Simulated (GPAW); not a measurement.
The system is Si2Mo.

```
CELL_PARAMETERS angstrom
-1.60000 1.60000 3.93050
1.60000 -1.60000 3.93050
1.60000 1.60000 -3.93050
ATOMIC_POSITIONS crystal
Mo 0.00000 0.00000 0.00000
Si 0.66700 0.66700 0.00000
Si 0.33300 0.33300 0.00000
```

* Program: GPAW 26.7.0
* Task: relaxation of cell and atoms
* Functional: PBE
* Dispersion: D3(BJ)
* Potentials or basis: GPAW PAW data sets (gpaw-data 1.2.1)
* Cutoff: 600 eV
* Basis: pw
* k mesh: 7 × 7 × 7
* Occupations: fermi-dirac, width 0.05 eV
* Spin: no spin polarisation

At the start: pressure -4.3 GPa; volume 13.42 Å³/atom.

Where does the relaxation end?

Over 5 steps the energy falls by 4.7 meV/atom and the volume is 13.17 Å³/atom (-1.8 %); space group I4/mmm (No. 139, to 0.05 Å).

Step by step:
```csv
step,energy change (eV),largest force (eV/Å),pressure (GPa),volume (Å³)
1,0.0000,0.2899,-4.29,40.25
2,-0.0069,0.2004,-3.16,40.04
3,-0.0140,0.0364,-0.05,39.51
4,-0.0141,0.0198,-0.13,39.52
5,-0.0141,0.0045,-0.10,39.51
```

Final structure:
```
CELL_PARAMETERS angstrom
-1.59103 1.59103 3.90216
1.59103 -1.59103 3.90216
1.59103 1.59103 -3.90216
ATOMIC_POSITIONS crystal
Mo 0.00000 0.00000 0.00000
Si 0.66537 0.66537 0.00000
Si 0.33463 0.33463 0.00000
```

Caveat: the k mesh is coarse (spacing up to 0.40 Å⁻¹), so the values aren't converged; the real-space grid changes only in steps as the cell moves; pairwise dispersion overbinds metals, which lowers pressure and volume.

Run time: the PBE+D3(BJ) cell relaxation behind this (3 atoms in its input) took 2.6 min of wall time on one thread of Arm Neoverse V1. The host was shared, so the time is rough.
